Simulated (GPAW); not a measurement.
# Fe2Ge (P6/mmm) in GPAW: reference runs, part 2 of 2

GPAW 26.7.0. The steps go on from the part before.

## 3. Single point, PBEsol, collinear spin, ferromagnetic start (atoms moved at random, drawn with an rms of 0.05 Å)

Contents of run.py:

```python
from ase import Atoms
from ase.dft.bandgap import bandgap
from ase.io import write
from ase.units import GPa
from gpaw import GPAW, PW, setup_paths

setup_paths.insert(0, '.')

atoms = Atoms(['Ge', 'Fe', 'Fe'],
              cell=[[4.1636340796, 0.0, 0.0],
                    [-2.0818170398, 3.605812885, 0.0],
                    [0.0, 0.0, 2.626466]],
              scaled_positions=[[0.004228, -0.002251, -0.007049],
                                [0.341207, 0.667974, 0.491],
                                [0.67388, 0.346449, 0.507667]],
              pbc=True)
atoms.set_initial_magnetic_moments([0.0, 3.0, 3.0])

calc = GPAW(mode=PW(600),
            xc='PBEsol',
            kpts={'size': (7, 7, 10), 'gamma': True},
            occupations={'name': 'fermi-dirac', 'width': 0.05},
            nbands=23,
            convergence={'density': 1e-05, 'energy': 1e-05},
            maxiter=150,
            txt='gpaw.txt')
atoms.calc = calc
energy = atoms.get_potential_energy()
forces = atoms.get_forces()
stress = atoms.get_stress()
calc.write('gs.gpw')
write('result.traj', atoms)
print(f'Energy: {energy:.6f} eV')
print('Forces (eV/A):')
print(forces.round(4))
print('Stress (GPa):', (stress / GPa).round(3))
print('Moments:', calc.get_magnetic_moments().round(3))
print('Fermi level:', round(calc.get_fermi_level(), 4), 'eV')
print(f'Gap: {bandgap(calc)[0]:.4f} eV, direct: {bandgap(calc, direct=True)[0]:.4f} eV')
```

Potentials or basis: PAW data sets generated in the run's folder for this functional, pw.

Launch:

```console
> gpaw-setup -f PBEsol Fe Ge
> OMP_NUM_THREADS=1 python run.py
```

gpaw.txt:

```text
__  _  _
 | _ |_)|_||  |
 |__||  | ||/\| - 26.7.0

Input parameters:
  mode=PW(ecut=600.0),
  convergence={'density': 1e-05, 'energy': 1e-05},
  kpts=MonkhorstPack(size=(7, 7, 10), gamma=True),
  maxiter=150,
  nbands=23,
  occupations=Occupations(name='fermi-dirac', width=0.05),
  xc=XC(name='PBEsol')

Diagonalizing LCAO Hamiltonian
Converting LCAO to pw mode

         Fe
             Fe

       Ge

Atoms  # Å, Bohr magnetons
|   | symbol |        x |         y |         z |    initial magnetic moments |
|---|--------|----------|-----------|-----------|-----------------------------|
| 0 |     Ge | 0.022290 | -0.008117 | -0.018514 | ( 0.0000,  0.0000,  0.0000) |
| 1 |     Fe | 0.030061 |  2.408589 |  1.289595 | ( 0.0000,  0.0000,  3.0000) |
| 2 |     Fe | 2.084546 |  1.249230 |  1.333370 | ( 0.0000,  0.0000,  3.0000) |

Unit cell  # Å
| periodic |         x |        y |        z |  lengths |     angles |
|----------|-----------|----------|----------|----------|------------|
|      yes |  4.163634 | 0.000000 | 0.000000 | 4.163634 |  90.000000 |
|      yes | -2.081817 | 3.605813 | 0.000000 | 4.163634 |  90.000000 |
|      yes |  0.000000 | 0.000000 | 2.626466 | 2.626466 | 120.000000 |

Number of symmetries: 1
Symmetry operations  # r_c * U_cc + t_c -> r_c
|   | kind |            matrix            |
|---|------|------------------------------|
| 0 |  E   |  1, 0, 0,  0, 1, 0,  0, 0, 1 |

BZ-sampling:
  Number of BZ points: 490
  Number of IBZ points: 246

  Monkhorst-Pack size: [7, 7, 10]
  Monkhorst-Pack shift: [0.0, 0.0, 0.05]

K-points  # in reciprocal-cell coordinates
|     |                                coordinates |     weight |
|-----|--------------------------------------------|------------|
|   0 | (  0.00000000,   0.00000000,   0.00000000) | 0.00204082 |
|   1 | (  0.00000000,   0.00000000,   0.10000000) | 0.00408163 |
|   2 | (  0.00000000,   0.00000000,   0.20000000) | 0.00408163 |
|   3 | (  0.00000000,   0.00000000,   0.30000000) | 0.00408163 |
|   4 | (  0.00000000,   0.00000000,   0.40000000) | 0.00408163 |
|   5 | (  0.00000000,   0.00000000,   0.50000000) | 0.00204082 |
|   6 | (  0.00000000,   0.14285714,  -0.40000000) | 0.00408163 |
|   7 | (  0.00000000,   0.14285714,  -0.30000000) | 0.00408163 |
|   8 | (  0.00000000,   0.14285714,  -0.20000000) | 0.00408163 |
|   9 | (  0.00000000,   0.14285714,  -0.10000000) | 0.00408163 |
| ... |                                            |            |
| 245 | (  0.42857143,   0.42857143,   0.50000000) | 0.00408163 |

Plane wave coefficients: 1337
Cutoff: 600.0 eV

Spin-components: 2 (collinear spins)
Bands:           23
Projectors:      17
Spin-degeneracy: 1
Datatype:        complex128

Parallelization:
  kpt:    1
  domain: 1
  band:   1

Density:
  Valence electrons: 20.0
  Components: 2
  Grid points: [24 24 15]
  Charge: 0.0  # |e|

Potential:
  Grid points: [24 24 15]

species:
  Ge:
    name:    Germanium
    Z:       32.0
    valence: 4
    core:    28
    charge:  0.0  # [|e|]
    compensation charges:
      type: gauss
      rc: 0.32  # [Å]
      lmax: 2
    cutoffs:
      filter: 1.77  # [Å]
      core: 3.42  # [Å]
    projectors
    | kind |    occ | energy [eV] | rcut [Å] |
    |------|--------|-------------|----------|
    |   4s |  2.000 |     -11.738 |    1.005 |
    |   4p |  2.000 |      -3.898 |    1.005 |
    |    s |        |      15.473 |    1.005 |
    |    p |        |      23.314 |    1.005 |
    |    d |        |       0.000 |    1.005 |

    Using partial waves for Ge as LCAO basis

  Fe:
    name:    Iron
    Z:       26.0
    valence: 8
    core:    18
    charge:  0.0  # [|e|]
    compensation charges:
      type: gauss
      rc: 0.33  # [Å]
      lmax: 2
    cutoffs:
      filter: 2.06  # [Å]
      core: 2.67  # [Å]
    projectors
    | kind |    occ | energy [eV] | rcut [Å] |
    |------|--------|-------------|----------|
    |   4s |  2.000 |      -5.310 |    1.164 |
    |   4p |  0.000 |      -1.300 |    1.058 |
    |   3d |  6.000 |      -7.529 |    1.058 |
    |    s |        |      21.902 |    1.164 |
    |    p |        |      25.911 |    1.058 |
    |    d |        |      19.682 |    1.058 |

    Using partial waves for Fe as LCAO basis

Reference energy: -126230.059139  # eV

eigensolver:
  PPCG
  Converge bands: occupied
  niter=2

density mixing:
  MSR1-Mixer
  Pratt-step length: 0.05
  Maximum mixing coefficient: 0.75
  Old densities: 10
  SVD Regularization: 0.005
  Good broyden scale: 1.0
  Trust region scale: 1.0
  Backstep threshold: 4.0
  History deletion threshold: 6.0
  Fourier metric: weight=20.0, sigma=0.015

occupation numbers:
  Fermi-Dirac:
    width: 0.0500  # eV

poisson solver:
  ecut: 4800.0  # eV

xc functional:
  name: PBEsol with 2 nearest neighbor stencil

convergence criteria:
- Maximum integral of absolute [dens]ity change: 1e-05 electrons / valence electron
- Maximum [total energy] change in last 3 cyles: 1e-05 eV / valence electron
- Maximum integral of absolute [eigenst]ate change: 4e-08 eV^2 / valence electron
maximum number of iterations: 150

SCF iterations
|iter     | |      energy | eigst |  dens |  magmom |
|---------|-|-------------|-------|-------|---------|
|iter:   1| |  -23.850217 | +0.26 |       |  +6.0109|
|iter:   2| |  -23.692384 | -1.89 | -0.88 |  +5.9515|
|iter:   3| |  -23.527417 | -2.14 | -0.96 |  +5.6725|
|iter:   4| |  -23.585489 | -2.55 | -1.26 |  +5.4293|
|iter:   5| |  -23.644542 | -2.87 | -1.49 |  +5.3311|
|iter:   6| |  -23.611177 | -3.08 | -1.35 |  +5.2413|
|iter:   7| |  -23.619918 | -3.45 | -1.85 |  +5.0750|
|iter:   8| |  -23.620050 | -4.83 | -2.58 |  +5.0440|
|iter:   9| |  -23.620025c| -5.80 | -2.96 |  +5.0188|
|iter:  10| |  -23.620004c| -6.27 | -3.25 |  +5.0149|
|iter:  11| |  -23.620006c| -7.37 | -3.95 |  +5.0162|
|iter:  12| |  -23.620005c| -7.75c| -4.33 |  +5.0163|
|iter:  13| |  -23.620004c| -8.12c| -4.85 |  +5.0163|
|iter:  14| |  -23.620004c| -8.81c| -5.50c|  +5.0163|

Converged in 14 steps
Energy contributions relative to reference atoms: (reference = -126230.059139)

Energy contributions:
  Kinetic:          33.100699
  Coulomb:         -26.281790
  Zero:              0.056858
  External:          0.000000
  Xc:              -30.485011
  Entropy:          -0.021522
  Spinorbit:         0.000000
  ----------------------------
  Free energy:     -23.630765
  Extrapolated:    -23.620004

dipole moment: (-19.923623, 11.711318, 8.328873)  # |e|*Ang

Total magnetic moment: (0.000000, 0.000000, 5.016284)

Local magnetic moments
|        x |        y |        z |
|----------|----------|----------|
| 0.000000 | 0.000000 | 0.013332 |  # Ge   0
| 0.000000 | 0.000000 | 2.419889 |  # Fe   1
| 0.000000 | 0.000000 | 2.417874 |  # Fe   2

Fermi level: 10.243
Eigenvalues  # (at kpt = [0.000, 0.000, 0.000])
| band index |      eig [eV] | occ [0-1] |      eig [eV] | occ [0-1] |
|------------|---------------|-----------|---------------|-----------|
|          0 |        -2.487 |     1.000 |        -2.349 |     1.000 |
|          1 |         5.456 |     1.000 |         6.294 |     1.000 |
|          2 |         5.495 |     1.000 |         6.336 |     1.000 |
|          3 |         6.182 |     1.000 |         7.696 |     1.000 |
|          4 |         7.191 |     1.000 |         8.934 |     1.000 |
|          5 |         7.374 |     1.000 |         9.043 |     1.000 |
[... 9 lines left out ...]
|         15 |        13.099 |     0.000 |        14.001 |     0.000 |
|         16 |        17.277 |     0.000 |        18.168 |     0.000 |
|        ... |               |           |               |           |
|         22 |        30.918 |     0.000 |        31.115 |     0.000 |

No gap
No difference between direct/indirect transitions

Forces  # eV/Ang
|        x |        y |        z |
|----------|----------|----------|
| -0.01437 |  0.14642 |  0.01715 |  # Ge   0
| -0.21176 |  0.25262 | -0.24800 |  # Fe   1
|  0.22613 | -0.39903 |  0.23086 |  # Fe   2

Stress tensor  # eV/Ang^3
|         x |        y |         z |
|-----------|----------|-----------|
|  0.032164 | 0.003733 | -0.000159 |
|  0.003733 | 0.042707 |  0.000007 |
| -0.000159 | 0.000007 |  0.032823 |

# Writing to gs.gpw (mode='')
```

What came out:

```
Free energy            : -23.6308 eV
Pressure               : -5.8 GPa
Largest force          : 0.513 eV/Å
Band gap on the k mesh : none (metal or under the smearing width)
Net moment             : 5.02 μB per cell
Site moments           : Ge +0.01; Fe +2.42 μB
```

Forces in eV/Å, atoms in the order of the input:
```
Ge  -0.014  0.146  0.017
Fe  -0.212  0.253 -0.248
Fe   0.226 -0.399  0.231
```
